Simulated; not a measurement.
**LiHg: the relaxed cell by functional**

The starting cell is an entry of the Crystallography Open Database (1963):

```
CELL_PARAMETERS angstrom
3.28700 0.00000 0.00000
0.00000 3.28700 0.00000
0.00000 0.00000 3.28700
ATOMIC_POSITIONS crystal
Li 0.00000 0.00000 0.00000
Hg 0.50000 0.50000 0.50000
```

Atoms and cell were relaxed at zero pressure with plane-wave PAW DFT (one set of PAW datasets, made under PBE, for all functionals; 420 eV; 10×10×10 Γ-centred mesh, fermi-dirac occupations of width 0.100 eV; no spin polarisation, no spin-orbit coupling, no dispersion correction), keeping the symmetry (Pm-3m, No. 221).

Problem. What cells and energies do LDA, PBEsol, PBE give?

Solution. The relaxed conventional cells:

```csv
functional,a (Å),volume (Å³/atom),formation energy (eV/atom)
LDA,3.192,16.26,-0.484
PBEsol,3.253,17.22,-0.435
PBE,3.336,18.56,-0.395
the entry,3.287,17.76,–
```

LDA gives the smallest volume and PBE the largest, 14.2 % more, the usual order, since LDA overbinds and PBE's gradient terms loosen the lattice. Against the entry's volume: LDA -8.5 %, PBEsol -3.0 %, PBE +4.5 %. No verdict is drawn from this: the entry is old or was flagged in a check, so the entry may be off as well as the functionals. The formation energies span 0.09 eV an atom, lowest under LDA.

Caveats: each relaxation keeps the start's symmetry, so a distorted cell may lie lower; computed cells are at 0 K with fixed nuclei, while the entry holds thermal expansion, often some tenths of a per cent in volume and more in soft crystals; no spin-orbit coupling, which moves formation energies of heavy elements; formation energies are at zero smearing against the elements' usual phases under the same functional, gases as free molecules, uncorrected.

Timing: 4 timed runs behind this (inputs of 2 atoms) needed 3.1 to 5.7 s of wall time each, on 2 threads of Intel Xeon Platinum 8488C (Sapphire Rapids). Launch command: `dft run input.yaml --threads 2 --pin off --max-ram 5632MiB --backend cpu --events-out ev --progress --plain --runs-dir out`. The hosts were shared, and the program was a development build.
